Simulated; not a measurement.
Clean, relaxed (111) surface of GaP, space group F-43m (No. 216) (top face towards +c; atoms held fixed, by place in the list: 1, 2, 3):

```yaml
crystal:
  lattice:
    - [3.85409, 0.00000, 0.00000]
    - [-1.92704, 3.33774, 0.00000]
    - [0.00000, 0.00000, 24.08041]
  atoms:
    - { symbol: P, position: [0.00000, 0.00000, 0.35298] }
    - { symbol: Ga, position: [0.33333, 0.66667, 0.38565] }
    - { symbol: P, position: [0.33333, 0.66667, 0.48366] }
    - { symbol: Ga, position: [0.66667, 0.33333, 0.51314] }
    - { symbol: P, position: [0.66667, 0.33333, 0.61697] }
    - { symbol: Ga, position: [0.00000, 0.00000, 0.64343] }
```

Theory: DFT r2SCAN, scalar-relativistic, plane waves, PAW. Plane waves to 500 eV, a k mesh through Γ of 9×9×1 on the computed 6-atom cell and Gaussian smearing (0.05 eV); no spin polarisation. The cell repeats along c with a dipole correction in the vacuum.

With the adsorbate the run is spin-polarised, so any moments that the slab's own atoms take up count into E_ads.

SiF is put at the top (Ga) at (0.00, 0.00) site, one adsorbate per 12.9 Å², and relaxed. The adsorption energy is E(slab + adsorbate) − E(slab) − E(free adsorbate, spin-polarised where open-shell). Heights count from the highest slab atom after relaxation. Bonded neighbours lie within 1.25 times the sum of covalent radii (1.35 for H) and, on that scale, within 12 % of the closest. With the adsorbate the cell is lengthened along c to keep the vacuum.

Question: How strongly does it bind, and where does its anchoring atom end?

Answer: -2.13 eV; at (0.67, 0.34), 3 bonded neighbours (Ga).

Question: How high does its anchoring atom sit over the highest slab atom, and what is the shortest contact with the surface?

Answer: 1.72 Å; Si–P 2.78 Å.

Question: The clean face has a work function of 3.42 eV. How does the adsorbate change it?

Answer: By +2.49 eV.

Question: Does the adsorbate stay in one piece?

Answer: Yes.

Question: What spin moment does the cell carry?

Answer: -0.58 μB.

Each end is the local minimum or symmetric point that its start leads to. This ideal cut is polar: the work functions of its two faces differ by 2.9 eV. Real polar faces reconstruct or get covered, and then bind electron donors or acceptors far more weakly. The slab is only 7.1 Å thick, so the energies aren't converged with thickness.

For at least one of the starts the bottom face's work function also shifts by over 0.1 eV: the slab is too thin to screen the adsorbate, so the work functions aren't converged with thickness.

The state reached may not be the lowest one.

Wall times, where recorded: r2SCAN cell relaxation (2 atoms), 9.9 s on one thread; r2SCAN relaxation (4 runs, 2 to 8 atoms), 46 s to 20 min each on 4 threads. They ran on various AMD EPYC, Arm Neoverse and Intel Xeon processors (where recorded). Launch command of the longest: `dft run input.yaml --threads 4 --pin off --max-ram 10240MiB --backend cpu --events-out ev --progress --plain --runs-dir out`. This isn't a like-for-like benchmark. Some hosts were shared with other jobs. The program was a development build.
